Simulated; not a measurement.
Property card for Mn₃SbN

These are results of DFT PBE, scalar-relativistic, plane waves, PAW, not measurements.

Settings: cutoff 420 eV, Γ-centred mesh 10×10×10 on the computed 5-atom cell, Gaussian smearing of 0.10 eV; collinear spin from starting moments 1.47 1.47 1.47 0 0 μB.

The structure is relaxed at this level of theory with its symmetry kept. Whether it is the stable form of this composition wasn't checked.

Space group Pm-3m (No. 221). a = 3.904 Å, b = 3.904 Å, c = 3.904 Å, α = 90.00°, β = 90.00°, γ = 90.00°
```csv
atom,site,symmetry,x,y,z
Mn,3d,4/mm.m,0.0000,0.5000,0.0000
Sb,1b,m-3m,0.5000,0.5000,0.5000
N,1a,m-3m,0.0000,0.0000,0.0000
```

- Space group: Pm-3m (No. 221)
- Volume per atom: 11.90 Å³
- Formation energy from the elements' standard states (uncorrected): -0.014 eV/atom
- Kohn–Sham band gap: none (metal)
- Density of states at the Fermi level: 4.55 states/eV per cell
- Löwdin character within 0.5 eV of the Fermi level: Mn 3d 86 %
- Bader charges (e): Mn (3 in the cell) 0.58, Sb (1 in the cell) -0.29, N (1 in the cell) -1.46
- Total moment: 4.36 μB per cell
- Site moments (μB; atoms counted from 1 over the whole cell): Mn (atom 1) 1.34, Mn (atom 2) 1.34, Mn (atom 3) 1.34, Sb (atom 4) -0.08, N (atom 5) -0.07

Spin-orbit coupling is left out, which matters for the bands of heavy elements. Moments started parallel, and an antiferromagnetic order may lie lower.

Only this magnetic start was tried.

Cost: 1 run of about 1.5 core-minutes, on Arm Neoverse V2 (shared hosts).